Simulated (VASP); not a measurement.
# CuRhO2 (R-3m) in VASP: single point with PBE

Aim: the single point of CuRhO2 with PBE.

Program: VASP 6.6.1. These are calculated values, not measurements. Logs are shortened: lines on timing, memory, paths and dates and some standing lists are left out, and cuts for length are marked.

### 1 The crystal as given

The structure is trigonal, space group R-3m (No. 166). Conventional cell: a = 3.122 Å, b = 3.122 Å, c = 17.117 Å, α = 90.00°, β = 90.00°, γ = 120.00°. Cu (site symmetry -3m) has 2 O at 1.85 Å as nearest neighbours. Rh (site symmetry -3m) has 6 O at 2.06 Å as nearest neighbours. Around O (site symmetry 3m) lie 1 Cu at 1.85 Å and 3 Rh at 2.06 Å.

### 2 Single point, PBE

INCAR

```
SYSTEM = CuRhO2
PREC = Accurate
ENCUT = 520
EDIFF = 1E-7
ISMEAR = 0
SIGMA = 0.02
LREAL = .FALSE.
LASPH = .TRUE.
NELM = 100
ALGO = Fast
ISIF = 2
LWAVE = .FALSE.
LCHARG = .TRUE.
GGA = PE
LELF = .TRUE.
LVHAR = .TRUE.
NBANDS = 27
```

KPOINTS

```
Automatic mesh
0
G
  12 12 12
  0 0 0
```

POSCAR

```
CuRhO2
1.0
    1.5611249357      0.9013159019      5.7057943949
   -1.5611249357      0.9013159019      5.7057943949
    0.0000000000     -1.8026318038      5.7057943949
Cu Rh O
1 1 2
Direct
    0.0000000000      0.0000000000      0.0000000000
    0.5000000000      0.5000000000      0.5000000000
    0.1078726739      0.1078726739      0.1078726739
    0.8921273261      0.8921273261      0.8921273261
```

Potentials or basis: VASP PAW PBE potentials, release 64 (Cu, Rh_pv, O).

Started as:

```sh
$ cat potpaw_PBE.64/Cu/POTCAR potpaw_PBE.64/Rh_pv/POTCAR potpaw_PBE.64/O/POTCAR > POTCAR
$ mpirun -np 1 vasp_std > vasp.out
```

OUTCAR:

```text
SYSTEM = CuRhO2
   PREC = Accurate
   ENCUT = 520
   EDIFF = 1E-7
   ISMEAR = 0
   LREAL = .FALSE.
   LASPH = .TRUE.
   NELM = 100
   ISIF = 2
   GGA = PE

 ion  position               nearest neighbor table
   1  0.000  0.000  0.000-   3 1.85   4 1.85
   2  0.500  0.500  0.500-   3 2.06   3 2.06   4 2.06   4 2.06   3 2.06   4 2.06
   3  0.108  0.108  0.108-   1 1.85   2 2.06   2 2.06   2 2.06
   4  0.892  0.892  0.892-   1 1.85   2 2.06   2 2.06   2 2.06

  LATTYP: Found a trigonal (rhomboedric) cell.
 ALAT       =     5.9837756556
 COS(alpha) =     0.8638697281

  Lattice vectors:

 A1 = (   1.5611249357,   0.9013159019,   5.7057943949)
 A2 = (  -1.5611249357,   0.9013159019,   5.7057943949)
 A3 = (   0.0000000000,  -1.8026318038,   5.7057943949)

Analysis of symmetry for initial positions (statically):
=====================================================================
 Subroutine PRICEL returns:
 Original cell was already a primitive cell.

 Routine SETGRP: Setting up the symmetry group for a
 trigonal (rhombohedral) supercell.

 Subroutine GETGRP returns: Found 12 space group operations
 (whereof 12 operations were pure point group operations)
 out of a pool of 12 trial point group operations.

The static configuration has the point symmetry D_3d.

Analysis of symmetry for dynamics (positions and initial velocities):
=====================================================================
 Subroutine PRICEL returns:
 Original cell was already a primitive cell.

 Routine SETGRP: Setting up the symmetry group for a
 trigonal (rhombohedral) supercell.

 Subroutine GETGRP returns: Found 12 space group operations
 (whereof 12 operations were pure point group operations)
 out of a pool of 12 trial point group operations.

The dynamic configuration has the point symmetry D_3d.

 Subroutine INISYM returns: Found 12 space group operations
 (whereof 12 operations are pure point group operations),
 and found     1 'primitive' translations

----------------------------------------------------------------------------------------

                                     Primitive cell

  volume of cell :      48.1706

  direct lattice vectors                    reciprocal lattice vectors
     1.561124936  0.901315902  5.705794395     0.320281861  0.184914819  0.058420145
    -1.561124936  0.901315902  5.705794395    -0.320281861  0.184914819  0.058420145
     0.000000000 -1.802631804  5.705794395     0.000000000 -0.369829638  0.058420145

  length of vectors
     5.983775656  5.983775656  5.983775656     0.374415376  0.374415376  0.374415376

  position of ions in fractional coordinates (direct lattice)
     0.000000000  0.000000000  0.000000000
     0.500000000  0.500000000  0.500000000
     0.107872674  0.107872674  0.107872674
     0.892127326  0.892127326  0.892127326

  ion indices of the primitive-cell ions
   primitive index   ion index
                 1           1
                 2           2
                 3           3
                 4           4

----------------------------------------------------------------------------------------

 KPOINTS: Automatic mesh

Automatic generation of k-mesh.
 Grid dimensions read from file:
 generate k-points for:   12   12   12

 Generating k-lattice:

  Cartesian coordinates                     Fractional coordinates (reciprocal lattice)
     0.026690155  0.015409568  0.004868345     0.083333333 -0.000000000  0.000000000
    -0.026690155  0.015409568  0.004868345    -0.000000000  0.083333333  0.000000000
     0.000000000 -0.030819136  0.004868345     0.000000000  0.000000000  0.083333333

  Length of vectors
     0.031201281  0.031201281  0.031201281

  Shift w.r.t. Gamma in fractional coordinates (k-lattice)
     0.000000000  0.000000000  0.000000000

 Subroutine IBZKPT returns following result:
 ===========================================

 Found    189 irreducible k-points:

 Following reciprocal coordinates:
            Coordinates               Weight
  0.000000  0.000000  0.000000      1.000000
  0.083333 -0.000000 -0.000000      6.000000
  0.166667  0.000000  0.000000      6.000000
  0.250000  0.000000 -0.000000      6.000000
  0.333333  0.000000 -0.000000      6.000000
  0.416667  0.000000  0.000000      6.000000
[... 16 lines left out ...]
  0.500000  0.166667 -0.000000     12.000000
 -0.416667  0.166667  0.000000     12.000000
 [... further k-points ...]
   k-points           NKPTS =    189   k-points in BZ     NKDIM =    189   number of bands    NBANDS=     27
   number of dos      NEDOS =    301   number of ions     NIONS =      4
   total plane-waves  NPLWV = 110592
   dimension x,y,z NGX =    48 NGY =   48 NGZ =   48
   dimension x,y,z NGXF=    96 NGYF=   96 NGZF=   96
   ions per type =               1   1   2
   NGX,Y,Z   is equivalent  to a cutoff of  13.34, 13.34, 13.34 a.u.
   NGXF,Y,Z  is equivalent  to a cutoff of  26.67, 26.67, 26.67 a.u.
 SYSTEM =  CuRhO2
   PREC   = accura    normal or accurate (medium, high low for compatibility)
   ISTART =      0    job   : 0-new  1-cont  2-samecut
   ICHARG =      2    charge: 1-file 2-atom 10-const
   ISPIN  =      1    spin polarized calculation?
   LNONCOLLINEAR =      F non collinear calculations
   LSORBIT =      F    spin-orbit coupling
   LASPH  =      T    aspherical Exc in radial PAW
   ENCUT  =  520.0 eV  38.22 Ry    6.18 a.u.  11.13 11.13 11.13*2*pi/ulx,y,z
   NELM   =    100;   NELMIN=  2; NELMDL= -5     # of ELM steps
   EDIFF  = 0.1E-06   stopping-criterion for ELM
   LREAL  =      F    real-space projection
   EDIFFG = 0.1E-05   stopping-criterion for IOM
   NSW    =      0    number of steps for IOM
   IBRION =     -1    ionic relax: 0-MD 1-quasi-New 2-CG
   NFREE  =      0    steps in history (QN), initial steepest desc. (CG)
   ISIF   =      2    stress and relaxation
   ISYM   =      2    0-nonsym 1-usesym 2-fastsym
   POTIM  = 0.5000    time-step for ionic-motion
   TEBEG  =    0.0;   TEEND  =   0.0 temperature during run
   PSTRESS=    0.0 pullay stress
   NELECT =      38.0000    total number of electrons
   NUPDOWN=      -1.0000    fix difference up-down
   EMIN   =  10.00;   EMAX   =-10.00  energy-range for DOS
   EFERMI =   0.00;   METHOD = LEGACY
   ISMEAR =     0;   SIGMA  =   0.02  broadening in eV -4-tet -1-fermi 0-gaus
   EFERMI_NEDOS =   21; number of points for ismear=-14 and -15
   IALGO  =     68    algorithm
   IMIX   =      4    mixing-type and parameters
     AMIX     =   0.40;   BMIX     =  1.00
     AMIX_MAG =   1.60;   BMIX_MAG =  1.00
  volume/ion in A,a.u.               =      12.04        81.27
  Fermi-wavevector in a.u.,A,eV,Ry     =   1.512662  2.858517 31.132137  2.288148
  Thomas-Fermi vector in A             =   2.622557
   LORBIT       =      0    0 simple, 1 ext, 2 COOP (PROOUT), +10 PAW based schemes
   GGA     = PE    functional components
   LHFCALC =     F    Hartree Fock is set to
   AEXX    =    0.0000 exact exchange contribution
   IVDW    =     0    specifies the selected vdW correction
   LEPSILON=     F    determine dielectric tensor
   LRPA    =     F    only Hartree local field effects (RPA)
 non-spin polarized calculation
 RMM-DIIS sequential band-by-band and
 Gauss-broadening in eV      SIGMA  =   0.02
  energy-cutoff  :      520.00
  volume of cell :       48.17
 maximum number of plane-waves:      1314
 NGX is ok and might be reduce to    48
   NGX = 23   NGY = 23   NGZ = 23

 number of electron      37.9999998 magnetization

 Free energy of the ion-electron system (eV)
  ---------------------------------------------------
  ext. energy  EPLUGINS =         0.00000000
  ---------------------------------------------------
  free energy    TOTEN  =       -23.46939617 eV

  energy without entropy =      -23.46939617  energy(sigma->0) =      -23.46939617

 E-fermi :   5.8578     XC(G=0): -11.5012

 val. band max:        5.7347700545   @ k =  -0.3333   0.4167   0.0833
 cond. band min:       6.4169318618   @ k =   0.4167   0.4167   0.0833
 fundamental gap:      0.6821618073
 Fermi energy:         5.8577764614

 k-point     1 :       0.0000    0.0000    0.0000
  band No.  band energies     occupation
      1     -40.7758      2.00000
      2     -40.7758      2.00000
      3     -40.6443      2.00000
      4     -14.2539      2.00000
      5     -12.9010      2.00000
      6      -2.2608      2.00000
[... 19 lines left out ...]
     26      22.1748      0.00000
     27      22.2791      0.00000

 k-point     2 :       0.0833   -0.0000   -0.0000
  band No.  band energies     occupation
      1     -40.7856      2.00000
      2     -40.7780      2.00000
      3     -40.6427      2.00000
      4     -14.1949      2.00000
      5     -12.9248      2.00000
      6      -2.1678      2.00000
[... 19 lines left out ...]
     26      20.4354      0.00000
     27      21.5554      0.00000

 k-point     3 :       0.1667    0.0000    0.0000
  band No.  band energies     occupation
      1     -40.8122      2.00000
      2     -40.7841      2.00000
      3     -40.6382      2.00000
      4     -14.0312      2.00000
      5     -12.9897      2.00000
      6      -1.9060      2.00000
[... 19 lines left out ...]
     26      19.5051      0.00000
     27      20.3057      0.00000

 k-point     4 :       0.2500    0.0000   -0.0000
  band No.  band energies     occupation
      1     -40.8485      2.00000
      2     -40.7924      2.00000
      3     -40.6321      2.00000
      4     -13.8020      2.00000
      5     -13.0761      2.00000
      6      -1.5361      2.00000
[... 19 lines left out ...]
     26      18.9961      0.00000
     27      19.0167      0.00000

 k-point     5 :       0.3333    0.0000   -0.0000
  band No.  band energies     occupation
      1     -40.8845      2.00000
      2     -40.8007      2.00000
      3     -40.6260      2.00000
      4     -13.5695      2.00000
      5     -13.1559      2.00000
      6      -1.2602      2.00000
[... 19 lines left out ...]
     26      18.0029      0.00000
     27      18.2404      0.00000

 k-point     6 :       0.4167    0.0000    0.0000
  band No.  band energies     occupation
      1     -40.9107      2.00000
      2     -40.8067      2.00000
      3     -40.6215      2.00000
      4     -13.4137      2.00000
      5     -13.1927      2.00000
      6      -1.3882      2.00000
[... 444 lines left out ...]
      1     -40.8595      2.00000
      2     -40.8036      2.00000
      3     -40.6291      2.00000
      4     -13.6735      2.00000
      5     -13.1315      2.00000
      6      -1.4189      2.00000
[... 19 lines left out ...]
     26      16.7192      0.00000
     27      18.8752      0.00000

 k-point    22 :       0.4167    0.1667   -0.0000
  band No.  band energies     occupation
      1     -40.8841      2.00000
      2     -40.8174      2.00000
      3     -40.6238      2.00000
      4     -13.4611      2.00000
      5     -13.2074      2.00000
      6      -1.1124      2.00000
[... 19 lines left out ...]
     26      16.8664      0.00000
     27      18.2592      0.00000

 k-point    23 :       0.5000    0.1667   -0.0000
  band No.  band energies     occupation
      1     -40.9015      2.00000
      2     -40.8279      2.00000
      3     -40.6199      2.00000
      4     -13.3019      2.00000
      5     -13.2612      2.00000
      6      -1.0592      2.00000
[... 19 lines left out ...]
     26      17.2901      0.00000
     27      17.9823      0.00000

 k-point    24 :      -0.4167    0.1667    0.0000
  band No.  band energies     occupation
      1     -40.9078      2.00000
      2     -40.8319      2.00000
      3     -40.6185      2.00000
      4     -13.3164      2.00000
      5     -13.2059      2.00000
      6      -1.1738      2.00000
[... 19 lines left out ...]
     26      16.8585      0.00000
     27      17.7964      0.00000

 [... further k-points ...]

------------------------ aborting loop because EDIFF is reached ----------------------------------------

  FORCE on cell =-STRESS in cart. coord.  units (eV):
  Direction    XX          YY          ZZ          XY          YZ          ZX
  --------------------------------------------------------------------------------------
  -------------------------------------------------------------------------------------
  Total        0.0274418      0.0274418      0.2991024      0.0000000      0.0000000      0.0000000
  in kB        0.9127281      0.9127281      9.9482894      0.0000000      0.0000000      0.0000000
  external PRESSURE =       3.9245819 kB  Pullay stress =       0.0000000 kB

 VOLUME and BASIS-vectors are now :
 -----------------------------------------------------------------------------
  energy-cutoff  :      520.00
  volume of cell :       48.17
      direct lattice vectors                 reciprocal lattice vectors
     1.561124936  0.901315902  5.705794395     0.320281861  0.184914819  0.058420145
    -1.561124936  0.901315902  5.705794395    -0.320281861  0.184914819  0.058420145
     0.000000000 -1.802631804  5.705794395     0.000000000 -0.369829638  0.058420145

 POSITION                                       TOTAL-FORCE (eV/Angst)
 -----------------------------------------------------------------------------------
      0.00000      0.00000      0.00000        -0.000000      0.000000      0.000000
      0.00000      0.00000      8.55869         0.000000      0.000000      0.000000
      0.00000      0.00000      1.84650        -0.000000     -0.000000      0.069296
      0.00000      0.00000     15.27089        -0.000000      0.000000     -0.069296
 -----------------------------------------------------------------------------------
    total drift:                               -0.000000     -0.000000      0.000000

  FREE ENERGIE OF THE ION-ELECTRON SYSTEM (eV)
  ---------------------------------------------------
  free  energy   TOTEN  =       -23.4693961704 eV

  energy  without entropy=      -23.4693961704  energy(sigma->0) =      -23.46939617
```

Wall time 15 min (1 thread of Intel Xeon Platinum 8375C at 2.90GHz (Ice Lake), shared host); peak memory 0.51 GiB.

What came out:

| Item | Value |
| --- | --- |
| Free energy | -23.4694 eV |
| Pressure | 0.4 GPa |
| Largest force | 0.069 eV/Å |
| Band gap on the k mesh | 0.68 eV, indirect (least direct gap 1.02 eV) |

Forces on the atoms (eV/Å):
```
Cu   0.000  0.000  0.000
Rh   0.000  0.000  0.000
O    0.000  0.000  0.069
O    0.000  0.000 -0.069
```

Stress tensor (GPa, compression positive):
```
0.09 0.00 0.00
0.00 0.09 0.00
0.00 0.00 0.99
```

A k mesh can miss the band edges.
